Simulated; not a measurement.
Cells of relaxed bulk BiSe (Fm-3m, 29.25 Å³/atom, gap on the mesh 0.00 eV) whose upper half is shifted onto another sublattice; atoms and the cell's height are relaxed. Energies are the mean of the cell's two boundaries over the bulk on a matched mesh.

Computed with DFT PBE, scalar-relativistic, plane waves, PAW.

Settings: cutoff 420 eV, Γ-centred mesh 8×4×3 on the computed 24-atom cell, Gaussian smearing of 0.10 eV; no spin polarisation.

Start ((211), species swapped):

```xyz
24
Lattice="4.3576 0.0000 0.0000 0.0000 10.6739 0.0000 0.0000 0.0000 15.0952" Properties=species:S:1:pos:R:3 pbc="T T T"
Bi    0.0000    0.0000    0.0000
Bi    0.0000    3.5580    5.0317
Se    0.0000    1.7790    2.5159
Bi    4.3576    7.1159    2.5159
Bi    4.3576    5.3369    7.5476
Se    4.3576    8.8949    5.0317
Bi    2.1788    0.0000    3.7738
Se    2.1788    8.8949    1.2579
Se    2.1788    1.7790    6.2897
Bi    2.1788    3.5580    1.2579
Bi    2.1788    7.1159    6.2897
Se    2.1788    5.3369    3.7738
Se    0.0000    0.0000    7.5476
Se    0.0000    3.5580   12.5793
Bi    0.0000    1.7790   10.0634
Se    4.3576    7.1159   10.0634
Se    0.0000    5.3369    0.0000
Bi    4.3576    8.8949   12.5793
Se    2.1788    0.0000   11.3214
Bi    2.1788    8.8949    8.8055
Bi    2.1788    1.7790   13.8372
Se    2.1788    3.5580    8.8055
Se    2.1788    7.1159   13.8372
Bi    2.1788    5.3369   11.3214
```

Give the relaxed structure and its energy.

The free energy falls by 108 meV/atom.

* boundary energy (mJ/m²): -428
* excess width (Å): 0.43
* gap on the mesh (eV): 0

Relaxed structure:
```
CELL_PARAMETERS angstrom
4.35760 0.00000 0.00000
0.00000 10.67390 0.00000
0.00000 0.00000 15.94722
ATOMIC_POSITIONS crystal
Bi 0.00000 0.00571 0.00100
Bi 0.00000 0.31232 0.32841
Se 0.00000 0.17154 0.16370
Bi 0.00000 0.67184 0.17104
Bi 0.00000 0.50571 0.50100
Se 0.00000 0.85618 0.31729
Bi 0.50000 0.99483 0.24562
Se 0.50000 0.81048 0.09937
Se 0.50000 0.16443 0.38922
Bi 0.50000 0.35434 0.08825
Bi 0.50000 0.66096 0.41566
Se 0.50000 0.49512 0.25296
Se 0.00000 0.00223 0.52745
Se 0.00000 0.35618 0.81729
Bi 0.00000 0.17184 0.67104
Se 0.00000 0.67154 0.66370
Se 0.00000 0.50223 0.02745
Bi 0.00000 0.81232 0.82841
Se 0.50000 0.99512 0.75296
Bi 0.50000 0.85434 0.58825
Bi 0.50000 0.16096 0.91566
Se 0.50000 0.31048 0.59937
Se 0.50000 0.66443 0.88922
Bi 0.50000 0.49483 0.74562
```

Spin-orbit coupling is left out, which matters for the bands of heavy elements.

Small energy differences in metals hang on the k mesh (about 10 mJ/m² or 1 to 2 meV/atom on the mesh of the relaxation).

The run took 32 min on 4 threads of Intel(R) Xeon(R) Processor @ 2.50GHz (Skylake/Cascade Lake), with other jobs on the host, peak memory 5.6 GiB.